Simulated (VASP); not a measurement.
A run of VASP 6.6.1 is set up as follows.

The input POSCAR:

```
HfS2
1.0
    3.6396641800      0.0000000000      0.0000000000
   -1.8198320900      3.1520416411      0.0000000000
    0.0000000000      0.0000000000      6.0555624700
Hf S
1 2
Direct
    0.0000000000      0.0000000000      0.0000000000
    0.3333333333      0.6666666667      0.2360479500
    0.6666666667      0.3333333333      0.7639520500
```

Contents of INCAR.step1:

```
SYSTEM = HfS2
PREC     = Accurate       ! precision mode
ENCUT    = 600            ! plane-wave cutoff, eV
EDIFF    = 1E-8           ! SCF threshold, eV
ISMEAR   = -1             ! smearing method
SIGMA    = 0.05           ! smearing width, eV
LREAL    = .FALSE.        ! projectors in reciprocal space
LASPH    = .TRUE.         ! aspherical terms in the spheres
NELM     = 60             ! most SCF steps
ALGO     = Normal         ! electronic algorithm
ISIF     = 3              ! what is computed and relaxed
LWAVE    = .FALSE.        ! write WAVECAR
LCHARG   = .FALSE.        ! write CHGCAR
IBRION   = 2              ! ionic algorithm
NSW      = 40             ! ionic steps
EDIFFG   = -0.002         ! ionic threshold
```

The input INCAR.step2:

```
SYSTEM = HfS2
PREC     = Accurate       ! precision mode
ENCUT    = 600            ! plane-wave cutoff, eV
EDIFF    = 1E-8           ! SCF threshold, eV
ISMEAR   = -1             ! smearing method
SIGMA    = 0.05           ! smearing width, eV
LREAL    = .FALSE.        ! projectors in reciprocal space
LASPH    = .TRUE.         ! aspherical terms in the spheres
NELM     = 60             ! most SCF steps
ALGO     = Normal         ! electronic algorithm
ISIF     = 2              ! what is computed and relaxed
LWAVE    = .FALSE.        ! write WAVECAR
LCHARG   = .FALSE.        ! write CHGCAR
IBRION   = 6              ! ionic algorithm
NFREE    = 2            
POTIM    = 0.015          ! step
NSW      = 1              ! ionic steps
```

KPOINTS

```
Automatic mesh
0
G
  6 6 4
  0 0 0
```

Potentials or basis: VASP PAW LDA potentials, release 64 (Hf_pv, S).

Command:

```sh
$ cat potpaw_LDA.64/Hf_pv/POTCAR potpaw_LDA.64/S/POTCAR > POTCAR
$ cp INCAR.step1 INCAR
$ mpirun -np 1 vasp_std > vasp.out
$ cp CONTCAR POSCAR
$ cp INCAR.step2 INCAR
$ mpirun -np 1 vasp_std > vasp.out
```

What does it give for the highest phonon frequency at Γ, LO-TO splitting left out?

334 cm⁻¹.

What does it give for the relaxed volume?

20.75 Å³/atom.

Estimate the relaxed cell.

a = 3.560 Å, b = 3.560 Å, c = 5.673 Å, α = 90.00°, β = 90.00°, γ = 120.00°.

Phonon frequencies in cm⁻¹ (negative: imaginary):
| q point | frequencies |
| --- | --- |
| (0.000, 0.000, 0.000) | 0 0 0 144 144 264 264 307 334 |

The run has no spin-orbit coupling, so splittings on Hf are missing.

Cost: the LDA phonon run behind this took 7.3 min of wall time on one MPI rank of Intel Xeon Platinum 8559C (Emerald Rapids). The host was shared with other jobs.
